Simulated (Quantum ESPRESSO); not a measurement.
# HfPbO3 (Pm-3m) in Quantum ESPRESSO: further runs, part 2 of 3

Quantum ESPRESSO 7.5. The steps go on from the part before.

**3. Phonons, PBE**

Contents of pw.in:

```
&CONTROL
  calculation = 'scf'
  prefix = 'pwscf'
  outdir = './tmp'
  pseudo_dir = './pseudo'
  tprnfor = .true.
  tstress = .true.
  disk_io = 'low'
/
&SYSTEM
  ibrav = 0
  nat = 5
  ntyp = 3
  ecutwfc = 52
  ecutrho = 312
  nbnd = 31
  occupations = 'smearing'
  smearing = 'fd'
  degauss = 0.00367493
/
&ELECTRONS
  conv_thr = 1d-09
  electron_maxstep = 120
  mixing_beta = 0.5
/
ATOMIC_SPECIES
Pb   207.2000 Pb.GGA_PBE-JTH.UPF
Hf   178.4900 Hf.GGA_PBE-JTH.UPF
O     15.9990 O.GGA_PBE-JTH.UPF
CELL_PARAMETERS angstrom
   4.1554810000    0.0000000000    0.0000000000
   0.0000000000    4.1554810000    0.0000000000
   0.0000000000    0.0000000000    4.1554810000
ATOMIC_POSITIONS crystal
Pb     0.0000000000    0.0000000000    0.0000000000
Hf     0.5000000000    0.5000000000    0.5000000000
O      0.5000000000    0.5000000000    0.0000000000
O      0.5000000000    0.0000000000    0.5000000000
O      0.0000000000    0.5000000000    0.5000000000
K_POINTS automatic
4 4 4 1 1 1
```

Contents of relax.in:

```
&CONTROL
  calculation = 'vc-relax'
  prefix = 'pwscf'
  outdir = './tmp'
  pseudo_dir = './pseudo'
  tprnfor = .true.
  tstress = .true.
  disk_io = 'low'
  nstep = 40
  forc_conv_thr = 0.0001
  etot_conv_thr = 1d-06
/
&SYSTEM
  ibrav = 0
  nat = 5
  ntyp = 3
  ecutwfc = 52
  ecutrho = 312
  nbnd = 31
  occupations = 'smearing'
  smearing = 'fd'
  degauss = 0.00367493
/
&ELECTRONS
  conv_thr = 1d-09
  electron_maxstep = 120
  mixing_beta = 0.5
/
&IONS
  ion_dynamics = 'bfgs'
/
&CELL
  cell_dynamics = 'bfgs'
  press = 0
  press_conv_thr = 0.2
/
ATOMIC_SPECIES
Pb   207.2000 Pb.GGA_PBE-JTH.UPF
Hf   178.4900 Hf.GGA_PBE-JTH.UPF
O     15.9990 O.GGA_PBE-JTH.UPF
CELL_PARAMETERS angstrom
   4.1554810000    0.0000000000    0.0000000000
   0.0000000000    4.1554810000    0.0000000000
   0.0000000000    0.0000000000    4.1554810000
ATOMIC_POSITIONS crystal
Pb     0.0000000000    0.0000000000    0.0000000000
Hf     0.5000000000    0.5000000000    0.5000000000
O      0.5000000000    0.5000000000    0.0000000000
O      0.5000000000    0.0000000000    0.5000000000
O      0.0000000000    0.5000000000    0.5000000000
K_POINTS automatic
4 4 4 1 1 1
```

Contents of scf2.in:

```
&CONTROL
  calculation = 'scf'
  prefix = 'pwscf'
  outdir = './tmp'
  pseudo_dir = './pseudo'
  tprnfor = .true.
  tstress = .true.
  disk_io = 'low'
/
&SYSTEM
  ibrav = 0
  nat = 5
  ntyp = 3
  ecutwfc = 52
  ecutrho = 312
  nbnd = 31
  occupations = 'fixed'
/
&ELECTRONS
  conv_thr = 1d-13
  electron_maxstep = 120
  mixing_beta = 0.5
  startingpot = 'file'
  startingwfc = 'file'
/
ATOMIC_SPECIES
Pb   207.2000 Pb.GGA_PBE-JTH.UPF
Hf   178.4900 Hf.GGA_PBE-JTH.UPF
O     15.9990 O.GGA_PBE-JTH.UPF
CELL_PARAMETERS angstrom
   4.1442479957    0.0000000000    0.0000000000
   0.0000000000    4.1442479957    0.0000000000
   0.0000000000    0.0000000000    4.1442479957
ATOMIC_POSITIONS crystal
Pb     0.0000000000    0.0000000000    0.0000000000
Hf     0.5000000000    0.5000000000    0.5000000000
O      0.5000000000    0.5000000000    0.0000000000
O      0.5000000000    0.0000000000    0.5000000000
O      0.0000000000    0.5000000000    0.5000000000
K_POINTS automatic
4 4 4 1 1 1
```

Contents of ph.in:

```
phonons of HfPbO3
&INPUTPH
  prefix = 'pwscf'
  outdir = './tmp'
  tr2_ph = 1d-18
  fildyn = 'dyn'
  niter_ph = 90
  alpha_mix(1) = 0.7
  epsil = .true.
/
0.0000000000 0.0000000000 0.0000000000
```

Contents of dynmat.in:

```
&INPUT
  fildyn = 'dyn'
  asr = 'crystal'
  lperm = .true.
  filout = 'dynmat.disp'
  fileig = 'dynmat.eig'
/
```

Contents of dynmat_lo.in:

```
&INPUT
  fildyn = 'dyn'
  asr = 'crystal'
  filout = 'dynmat_lo.disp'
  fileig = 'dynmat_lo.eig'
  q(1) = 0
  q(2) = 0
  q(3) = 1
/
```

Potentials or basis: JTH 2.0 PBE.

Command:

```
OMP_NUM_THREADS=1 pw.x -in pw.in > pw.out
OMP_NUM_THREADS=1 pw.x -in relax.in > relax.out
OMP_NUM_THREADS=1 pw.x -in scf2.in > scf2.out
OMP_NUM_THREADS=1 ph.x -in ph.in > ph.out
OMP_NUM_THREADS=1 dynmat.x -in dynmat.in > dynmat.out
OMP_NUM_THREADS=1 dynmat.x -in dynmat_lo.in > dynmat_lo.out
```

pw.out:

```text
This program is part of the open-source Quantum ESPRESSO suite
     for quantum simulation of materials; please cite
         "P. Giannozzi et al., J. Phys.:Condens. Matter 21 395502 (2009);
         "P. Giannozzi et al., J. Phys.:Condens. Matter 29 465901 (2017);
         "P. Giannozzi et al., J. Chem. Phys. 152 154105 (2020);
     in publications or presentations arising from this work. More details at

     file Pb.GGA_PBE-JTH.UPF: wavefunction(s)  0S 6P 0P 5D 0D renormalized
     file Hf.GGA_PBE-JTH.UPF: wavefunction(s)  5S 5P 6P 5D 0D renormalized
     file O.GGA_PBE-JTH.UPF: wavefunction(s)  0S 2P 0P renormalized
     Message from routine setup:
     using ibrav=0 with symmetry is DISCOURAGED, use correct ibrav instead

     G-vector sticks info
     --------------------
     sticks:   dense  smooth     PW     G-vecs:    dense   smooth      PW
     Sum        1533    1009    293                45025    24405    3791

     Using Slab Decomposition

     bravais-lattice index     =            0
     lattice parameter (alat)  =       7.8527  a.u.
     unit-cell volume          =     484.2398 (a.u.)^3
     number of atoms/cell      =            5
     number of atomic types    =            3
     number of electrons       =        44.00
     number of Kohn-Sham states=           31
     kinetic-energy cutoff     =      52.0000  Ry
     charge density cutoff     =     312.0000  Ry
     scf convergence threshold =      1.0E-09
     mixing beta               =       0.5000
     number of iterations used =            8  plain     mixing
     Exchange-correlation= SLA PW PBX PBC
[... 93 lines left out ...]
     ethr =  1.00E-02,  avg # of iterations =  2.2

     total energy              =   -1691.57898412 Ry
     estimated scf accuracy    <       1.81621750 Ry
[... 57 lines left out ...]
     iteration # 10     ecut=    52.00 Ry     beta= 0.50
     Davidson diagonalization with overlap
     ethr =  3.13E-12,  avg # of iterations =  4.2

     End of self-consistent calculation

          k = 0.1250 0.1250 0.1250 (  3056 PWs)   bands (ev):

   -50.4710 -19.2330 -19.2323 -19.2323  -7.3285  -6.7718  -6.7718  -6.2324
    -6.2324  -6.2237  -6.0757  -6.0757   2.9482   6.7998   6.7998   7.1660
     8.0961   8.0961   8.6530   8.6546   8.6546   8.6679  13.8934  14.3632
    14.3632  14.9968  15.3729  15.3729  18.7821  18.7821  20.9295
[... 17 lines left out ...]
   -50.4693 -19.3226 -19.3221 -19.3221  -6.6135  -6.5472  -6.5472  -6.2099
    -6.2099  -5.8067  -5.7389  -5.7389   2.8770   5.3844   5.3844   5.5518
     6.0403   6.0403   6.4967   9.2636   9.2636   9.3395  13.8907  14.9907
    14.9907  16.9004  16.9004  16.9253  20.9914  20.9914  21.5624

     the Fermi energy is    11.2353 ev

!    total energy              =   -1692.27094717 Ry
     total all-electron energy =     -1692.270947 Ry
     estimated scf accuracy    <          8.6E-10 Ry
     smearing contrib. (-TS)   =      -0.00000000 Ry
     internal energy E=F+TS    =   -1692.27094717 Ry

     The total energy is F=E-TS. E is the sum of the following terms:
     one-electron contribution =     -60.16597948 Ry
     hartree contribution      =      70.10780305 Ry
     xc contribution           =     -65.36354716 Ry
     ewald contribution        =    -254.86936485 Ry
     one-center paw contrib.   =   -1381.97985873 Ry

     convergence has been achieved in  10 iterations

     Forces acting on atoms (cartesian axes, Ry/au):

     atom    1 type  1   force =     0.00000000    0.00000000    0.00000000
     atom    2 type  2   force =     0.00000000    0.00000000    0.00000000
     atom    3 type  3   force =     0.00000000    0.00000000    0.00000000
     atom    4 type  3   force =     0.00000000    0.00000000    0.00000000
     atom    5 type  3   force =     0.00000000    0.00000000    0.00000000

     Total force =     0.000000     Total SCF correction =     0.000000

     Computing stress (Cartesian axis) and pressure

          total   stress  (Ry/bohr**3)                   (kbar)     P=      -13.38
  -0.00009093   0.00000000   0.00000000          -13.38        0.00        0.00
   0.00000000  -0.00009093   0.00000000            0.00      -13.38        0.00
   0.00000000   0.00000000  -0.00009093            0.00        0.00      -13.38

=------------------------------------------------------------------------------=
   JOB DONE.
=------------------------------------------------------------------------------=
```

Wall time 18 min (1 thread of Arm Neoverse V1, shared host); peak memory 0.22 GiB.

What came out:

```
Free energy                                             : -23024.5192 eV
Relaxed volume                                          : 14.24 Å³/atom
Relaxed cell                                            : a = 4.144 Å, b = 4.144 Å, c = 4.144 Å, α = 90.00°, β = 90.00°, γ = 90.00°
Space group after relaxing (to 0.05 Å)                  : Pm-3m (No. 221)
Pressure after relaxing                                 : 0.0 GPa
Electronic dielectric tensor (diagonal)                 : 6.51
Born charges (mean of the diagonal)                     : Pb +3.88; Hf +5.63; O -3.14 e
Highest phonon frequency at Γ, LO-TO splitting left out : 543 cm⁻¹
Most unstable mode                                      : 99i cm⁻¹
```

Step by step:
```csv
step,energy change (eV),largest force (eV/Å),pressure (GPa),volume (Å³)
1,0.0000,0.0000,-1.34,71.76
2,-0.0024,0.0000,-0.20,71.27
3,-0.0024,0.0000,-0.01,71.18
4,-0.0024,0.0000,0.00,71.18
```

Final structure:
```cif
data_structure
_symmetry_space_group_name_H-M 'P 1'
_symmetry_Int_Tables_number 1
_cell_length_a 4.1442
_cell_length_b 4.1442
_cell_length_c 4.1442
_cell_angle_alpha 90.000
_cell_angle_beta 90.000
_cell_angle_gamma 90.000
_cell_volume 71.18
loop_
_atom_site_label
_atom_site_type_symbol
_atom_site_fract_x
_atom_site_fract_y
_atom_site_fract_z
_atom_site_occupancy
Pb1 Pb 0.00000 0.00000 0.00000 1
Hf1 Hf 0.50000 0.50000 0.50000 1
O1 O 0.50000 0.50000 0.00000 1
O2 O 0.50000 0.00000 0.50000 1
O3 O 0.00000 0.50000 0.50000 1
```

Phonon frequencies in cm⁻¹ (negative: imaginary):
```
              q point                                            frequencies
(0.000, 0.000, 0.000)  -99 -99 -99 5 5 5 151 151 151 160 160 160 543 543 543
```

Electronic dielectric tensor:
```
6.51 0.00 0.00
0.00 6.51 0.00
0.00 0.00 6.51
```

Born effective charge tensors (e):
atom 1, Pb
```
3.88 0.00 0.00
0.00 3.88 0.00
0.00 0.00 3.88
```
atom 2, Hf
```
5.63 0.00 0.00
0.00 5.63 0.00
0.00 0.00 5.63
```
atom 3, O
```
-2.47  0.00  0.00
 0.00 -2.47  0.00
 0.00  0.00 -4.48
```
atom 4, O
```
-2.47  0.00  0.00
 0.00 -4.48  0.00
 0.00  0.00 -2.47
```
atom 5, O
```
-4.48  0.00  0.00
 0.00 -2.47  0.00
 0.00  0.00 -2.47
```

Optical modes at Γ, degenerate ones joined, polar ones without the macroscopic field:
```csv
cm⁻¹,components,symmetry,active in,"IR intensity, summed ((D/Å)²/amu)"
99i,3,T1u,IR,55.31
151,3,T2u,silent,0.00
160,3,T1u,IR,52.68
543,3,T1u,IR,50.37
```

Zone-centre frequencies without and with the macroscopic field along z (cm⁻¹):
```tsv
	optical modes in rising order
without	99i 99i 99i 151 151 151 160 160 160 543 543 543
with the field	99i 99i 77 151 151 151 160 160 353 543 543 651
```

Caveat: the mesh is thin for the dielectric tensor, Born charges and intensities, which usually come out too large; some modes are imaginary; the Born charges break their sum rule by 0.08 e, a sign of too thin a mesh. The run has no spin-orbit coupling, so splittings on Hf, Pb are missing.

(Continued in part 3 of 3.)
